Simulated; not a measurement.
MnPd:

```
Pd Mn
1.0
     2.87700    0.00000    0.00000
     0.00000    2.87700    0.00000
     0.00000    0.00000    3.58500
Pd Mn
1 1
Cartesian
  1.4385 1.4385 1.7925
  0.0000 0.0000 0.0000
```

Base run:

- Program: an electronic-structure code
- Functional: LDA
- Potentials or basis: built-in PAW
- Cutoff: 420 eV (not typed: the program's choice for these potentials)
- k mesh: 7 × 7 × 6
- Occupations: fermi-dirac, width 0.05 eV
- Spin: non-collinear spin, ferromagnetic start, spin-orbit coupling
- Starting moments: [[0.0, 0.0, 0.0], [2.309, 2.309, 2.309]] μB

Its results: band gap on the k mesh none (metal or under the smearing width); pressure -9.9 GPa; net moment 4.38 μB per cell.

The run is repeated on the same cell with these changes: functional from LDA to PBEsol; moments at the start from [0.0, 0.0, 0.0, 2.31, 2.31, 2.31] to [0.0, 0.0, 0.0, 2.83, 2.83, 0.0]. What comes out?

Band gap on the k mesh none (metal or under the smearing width); pressure -4.2 GPa; net moment 4.39 μB per cell.

Caveats: the PAW data sets come from PBE, with cores solved anew for the run's functional, which leaves a small shift of forces and pressure; the thresholds are loose for stress.

Wall-clock times with 2 atoms in the input: PBEsol band structure with spin-orbit coupling, 8.4 s; LDA band structure with spin-orbit coupling, 20 s. They ran on 2 threads of AMD EPYC 9R45 (Zen 5). This isn't a like-for-like benchmark. The hosts were shared, and the program was a development build.
